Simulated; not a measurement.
# Migration of Cu in AlGaN2

All numbers below come from an electronic-structure code, DFT PBE, scalar-relativistic, plane waves, PAW. (420 eV cutoff, 3×3×3 k-mesh, Gaussian smearing of 0.02 eV, no spin polarisation)

In a supercell of 16 host sites, interstitial Cu hops to an equivalent place, moving 3.17 Å between the relaxed ends. Climbing-image nudged elastic band at fixed cell with images 0 (start) to 6 (end), the path measured over all atoms, converged to 0.05 eV/Å; the order of the saddle wasn't checked, and the small cell leaves errors of about a tenth of an eV.

A cell with an odd number of electrons and no spin polarisation is a metal by construction and may be lower with spin.

Command:

```bash
dft run input.yaml --threads 4 --pin off --max-ram 8192MiB --backend cpu --events-out ev --progress --plain --runs-dir out
```

Input:

```yaml
crystal:
  lattice:
    - [3.1682734786, 3.1682734786, 4.4631407452]
    - [3.1682734786, -3.1682734786, -4.4631407452]
    - [-3.1682734786, 3.1682734786, -4.4631407452]
  atoms:
    - { symbol: Al, position: [0.49999294, 0.5106996116, 0.5112288371] }
    - { symbol: Al, position: [0.5000072591, -0.011247614, -0.0107198461] }
    - { symbol: Al, position: [-2.8423e-06, -0.000255937, 0.5002585287] }
    - { symbol: Al, position: [2.8423e-06, 0.4997171424, 0.0002628517] }
    - { symbol: Ga, position: [0.5000128435, 0.5102211947, -0.0102229216] }
    - { symbol: Ga, position: [0.4999928569, -0.0107868324, 0.51077012] }
    - { symbol: Ga, position: [-0.0210193742, -0.010798717, -0.0102456663] }
    - { symbol: Ga, position: [0.021028823, 0.5102471471, 0.5107837379] }
    - { symbol: "N", position: [0.2456650996, 0.3867672594, 0.1329611491] }
    - { symbol: "N", position: [0.2480002499, 0.8811355102, 0.6296544443] }
    - { symbol: "N", position: [0.7519938618, 0.8811184787, 0.1336496558] }
    - { symbol: "N", position: [0.7543592238, 0.3867780185, 0.6416596817] }
    - { symbol: "N", position: [0.7519886603, 0.8703321918, 0.618862624] }
    - { symbol: "N", position: [0.7543404021, 0.3670257734, 0.1132136924] }
    - { symbol: "N", position: [0.2480144299, 0.3663536125, 0.6188789296] }
    - { symbol: "N", position: [0.2456386321, 0.8583220158, 0.1132026592] }
    - { symbol: Cu, position: [0.5000077916, 0.2497024377, 0.2502779216] }
basis:
  ecutwfc: 420
  xc_grid: 2
kpoints:
  mp_grid: { grid: [3, 3, 3], shift: [0.0, 0.0, 0.0] }
hamiltonian:
  xc: pbe
scf:
  occupations: { method: gaussian, width: 0.02 }
output:
  forces: true
neb:
  images: 5
  f_tol: 0.05
  max_iterations: 70
  order_check: false
  final_atoms:
    - { symbol: Al, position: [0.5005457092, 0.5002856999, 0.5002828576] }
    - { symbol: Al, position: [0.5005144657, 0.0002530947, 0.000255937] }
    - { symbol: Al, position: [0.0005292255, -0.0107066716, 0.4893003884] }
    - { symbol: Al, position: [0.0005277679, 0.511254873, 0.011247614] }
    - { symbol: Ga, position: [0.5215569524, 0.5107796893, 0.0107868324] }
    - { symbol: Ga, position: [0.4795558837, -0.0102083511, 0.4897788053] }
    - { symbol: Ga, position: [0.0005530507, -0.0102206572, 0.010798717] }
    - { symbol: Ga, position: [0.0005365908, 0.510781676, 0.4897528529] }
    - { symbol: "N", position: [0.2548806433, 0.3873166163, 0.1416779842] }
    - { symbol: "N", position: [0.252525317, 0.8816608173, 0.6336463875] }
    - { symbol: "N", position: [0.7485304322, 0.8816564686, 0.1296678082] }
    - { symbol: "N", position: [0.746187919, 0.3873146288, 0.6329742266] }
    - { symbol: "N", position: [0.7461938897, 0.8588978402, 0.6132327406] }
    - { symbol: "N", position: [0.7485189341, 0.3668647397, 0.1188644898] }
    - { symbol: "N", position: [0.2548816633, 0.3675812053, 0.6132219815] }
    - { symbol: "N", position: [0.252531177, 0.8708753831, 0.1188815213] }
    - { symbol: Cu, position: [1.0005754839, 0.2503053539, 0.7502975623] }
```

Course of the band:

| iteration | largest band force (eV/Å) | climbing image | energies over image 0 (eV) |
| --- | --- | --- | --- |
| 1 | 56.303 | none | 0.000 2.278 11.870 20.276 11.868 2.277 0.000 |
| 2 | 20.502 | none | 0.000 1.014 4.239 7.031 4.238 1.014 0.000 |
| 3 | 10.445 | none | 0.000 0.560 2.117 3.767 2.116 0.559 0.000 |
| 4 | 4.183 | none | 0.000 0.481 1.423 2.405 1.422 0.481 0.000 |
| 5 | 1.969 | none | 0.000 0.467 1.307 2.119 1.306 0.466 0.000 |
| 6 | 0.667 | none | 0.000 0.472 1.302 2.017 1.301 0.472 0.000 |
| 7 | 0.453 | 3 | 0.000 0.480 1.319 1.982 1.319 0.480 0.000 |
| 8 | 0.209 | 3 | 0.000 0.483 1.325 1.970 1.324 0.483 0.000 |
| 9 | 0.134 | 3 | 0.000 0.483 1.322 1.967 1.321 0.483 0.000 |
| 10 | 0.034 | 3 | 0.000 0.483 1.320 1.967 1.320 0.482 0.000 |

Final band:

| image | path (Å) | E − E(0) (eV) | Cu x (Å) | Cu y (Å) | Cu z (Å) | force on Cu (eV/Å) |
| --- | --- | --- | --- | --- | --- | --- |
| 0 | 0.00 | 0.000 | 1.582 | 1.586 | 0.000 | 0.00 |
| 1 | 0.62 | 0.483 | 1.583 | 2.061 | 0.122 | 0.97 |
| 2 | 1.25 | 1.320 | 1.584 | 2.600 | 0.354 | 1.49 |
| 3 | 1.87 | 1.967 | 1.584 | 3.170 | 0.523 | 0.02 |
| 4 | 2.50 | 1.320 | 1.585 | 3.740 | 0.354 | 1.49 |
| 5 | 3.12 | 0.482 | 1.585 | 4.279 | 0.122 | 0.97 |
| 6 | 3.75 | 0.000 | 1.586 | 4.754 | 0.000 | 0.00 |

Barrier 1.97 eV. It took 5.8 min on 4 threads of Arm Neoverse V2, with other jobs on the host, peak memory 1.5 GiB.